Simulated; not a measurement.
# Relaxation of ZrH2

The calculation used DFT PBE, scalar-relativistic, plane waves, PAW. (420 eV cutoff, 18×18×18 k-mesh, Gaussian smearing of 0.10 eV, no spin polarisation)

What was changed: relaxed at 25 GPa.

Other phases may be more stable at this pressure.

Input:

```yaml
crystal:
  lattice:
    - [-1.6962501667, 1.6962501667, 2.0637254379]
    - [1.6962501667, -1.6962501667, 2.0637254379]
    - [1.6962501667, 1.6962501667, -2.0637254379]
  atoms:
    - { symbol: Zr, position: [0.0, 0.0, 0.0] }
    - { symbol: H, position: [0.75, 0.25, 0.5] }
    - { symbol: H, position: [0.25, 0.75, 0.5] }
basis:
  ecutwfc: 420
kpoints:
  mp_grid: { grid: [18, 18, 18] }
hamiltonian:
  xc: pbe
scf:
  occupations: { method: gaussian, width: 0.1 }
output:
  forces: true
  stress: true
  eigenvalues: true
relax:
  adjacent_minimum: "off"
  f_tol: 0.008
  max_steps: 50
  cell: { stress_tol: 0.08, p_target: 25.0 }
```

F is the free energy. Steps run on the plane waves of an earlier cell, but the last one, and at times one on the way, on a freshly chosen basis, so a repeated geometry can differ a little in energy. The relaxation lowers the enthalpy F + PV at the target pressure, so F itself can rise.

Steps:

| step | F − F(1) (eV) | largest force component (eV/Å) | V (Å³/atom) | P (GPa) |
| --- | --- | --- | --- | --- |
| 1 | 0.0000 | 0.000 | 7.917 | 26.42 |
| 2 | -0.0584 | 0.000 | 8.039 | 22.12 |
| 3 | -0.0093 | 0.000 | 7.928 | 25.26 |
| 4 | -0.0154 | 0.000 | 7.941 | 24.99 |
| 5 | -0.0156 | 0.000 | 7.941 | 24.99 |
| 6 | -0.0147 | 0.000 | 7.939 | 25.00 |
| 7 | -0.0147 | 0.000 | 7.939 | 25.00 |

Relaxed structure:

```xyz
3
Lattice="-1.7149 1.7149 2.0246 1.7149 -1.7149 2.0246 1.7149 1.7149 -2.0246" Properties=species:S:1:pos:R:3 pbc="T T T"
Zr    0.0000    0.0000    0.0000
H     0.0000    1.7149    1.0123
H     1.7149    0.0000    1.0123
```

It takes space group I4/mmm (No. 139, tetragonal). The conventional cell has a = 3.430 Å, b = 3.430 Å, c = 4.049 Å, α = 90.00°, β = 90.00°, γ = 90.00°. Around Zr (site symmetry 4/mmm) lie 8 H at 1.99 Å. Around H (site symmetry -4m2) lie 4 Zr at 1.99 Å and 2 H at 2.02 Å.

The run converged. The run took of the order of 60 core-seconds.